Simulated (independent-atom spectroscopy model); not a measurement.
## BaTiF₆: calculated X-ray and electron spectroscopy data

Density 4.329 g/cm³ (from a DFT-relaxed cell); formula mass 299 g/mol; mass fractions Ba 45.9 %, Ti 16.0 %, F 38.1 %.

**Electron mean free paths.** Computed with TPP-2M (inelastic) and free-atom Dirac partial waves (elastic, transport); the effective attenuation length for overlayers is L = λ(1 − 0.738 ω) with albedo ω = λ/(λ + λ_tr). The TPP-2M gap parameter is set to 0, which shortens the paths if the solid is an insulator. Both formulas are extrapolated above 2 keV.

TPP-2M valence count per formula unit: 48; free-electron plasmon energy 24.0 eV.

```
energy (eV)  inelastic λ (nm)  elastic (nm)  transport (nm)  albedo  attenuation length (nm)
        117             0.548         0.372           0.874   0.385                    0.392
        181             0.657         0.471            1.28   0.339                    0.493
        300             0.872         0.618            2.09   0.295                    0.683
       1000              2.03          1.23            8.75   0.188                     1.75
       1200              2.33          1.38            11.2   0.172                     2.04
       1400              2.63          1.53            13.8   0.160                     2.32
       8000              11.0          5.15             184   0.056                     10.5
      10000              13.3          6.06             260   0.048                     12.8
```

**Photoelectron survey.** Simulated without chemical shifts from Dirac-Slater cross sections, dipole angular factors and TPP-2M paths; analyser transmission is flat. The TPP-2M gap parameter is set to 0, which shortens the paths if the solid is an insulator. Listed are full shells bound by more than 14 eV, with kinetic energy above 150 eV and area above 1 % of the strongest (a doublet is listed only if both partners pass the cuts on binding and kinetic energy, and then whole if its stronger partner passes 1 %); Auger lines and the 2s levels of N, O and F are left out, and shallow levels are bands in real solids.

Conditions: photon energy 1486.7 eV, 54.7° between source and analyser.

| binding energy (eV) | assignment | relative intensity |
| --- | --- | --- |
| 14.8 | Ba 5p3/2 | 2.4 |
| 17.0 | Ba 5p1/2 | 1.2 |
| 30.3 | Ba 5s | 1.2 |
| 32.6 | Ti 3p | 4.8 |
| 58.7 | Ti 3s | 2.8 |
| 89.9 | Ba 4d5/2 | 19.8 |
| 92.6 | Ba 4d3/2 | 13.7 |
| 178.6 | Ba 4p3/2 | 14.9 |
| 192.0 | Ba 4p1/2 | 7.2 |
| 253.5 | Ba 4s | 5.9 |
| 453.8 | Ti 2p3/2 | 23.2 |
| 460.2 | Ti 2p1/2 | 11.9 |
| 560.9 | Ti 2s | 13.8 |
| 685.4 | F 1s | 100.0 |
| 780.5 | Ba 3d5/2 | 87.1 |
| 795.7 | Ba 3d3/2 | 59.2 |
| 1063.0 | Ba 3p3/2 | 28.7 |
| 1137.0 | Ba 3p1/2 | 11.6 |
| 1293.0 | Ba 3s | 5.9 |

**X-ray optical constants.** With n = 1 − δ + iβ, δ and β are computed by summing Henke factors over the formula unit; they are rough near edges. The attenuation length counts photoabsorption alone, and no critical angle is given where β exceeds 0.3 δ.

| hν (eV) | δ | β | attenuation length (μm) | critical angle (°) |
| --- | --- | --- | --- | --- |
| 183.3 | 1.503e-02 | 3.045e-03 | 0.177 | 9.93 |
| 392.4 | 2.952e-03 | 5.510e-04 | 0.456 | 4.40 |
| 676.8 | 8.550e-04 | 2.556e-04 | 0.570 | 2.37 |
| 1190 | 4.857e-04 | 1.841e-04 | 0.450 | – |
| 1700 | 2.617e-04 | 5.957e-05 | 0.974 | 1.31 |
| 2984.3 | 8.617e-05 | 8.506e-06 | 3.89 | 0.752 |
| 4220 | 4.208e-05 | 2.433e-06 | 9.61 | 0.526 |
| 6403.8 | 1.869e-05 | 2.352e-06 | 6.55 | 0.350 |
| 17400 | 2.623e-06 | 5.817e-08 | 97.5 | 0.131 |

The total electron density is 1.15 per Å³.

**Photon attenuation.** Calculated by the mixture rule from the Elam, Ravel and Sieber tables (narrow beam).

| hν (keV) | μ/ρ (cm²/g) | half-value layer (mm) | photo (%) | coherent (%) | incoherent (%) |
| --- | --- | --- | --- | --- | --- |
| 5 | 245.1 | 0.00653 | 98.8 | 1.2 | 0.0 |
| 15 | 35.82 | 0.0447 | 96.8 | 2.9 | 0.3 |
| 17.48 | 23.66 | 0.0677 | 95.9 | 3.7 | 0.5 |
| 20 | 16.45 | 0.0973 | 94.8 | 4.5 | 0.7 |
| 25.1 | 8.886 | 0.180 | 92.6 | 6.1 | 1.3 |
| 40 | 11.74 | 0.136 | 96.6 | 2.3 | 1.1 |
| 54.3 | 5.328 | 0.300 | 94.4 | 3.2 | 2.4 |
| 122.1 | 0.6862 | 2.33 | 76.7 | 6.1 | 17.2 |
| 150 | 0.4351 | 3.68 | 67.4 | 6.6 | 26.0 |
| 511 | 0.08881 | 18.0 | 11.7 | 3.2 | 85.1 |
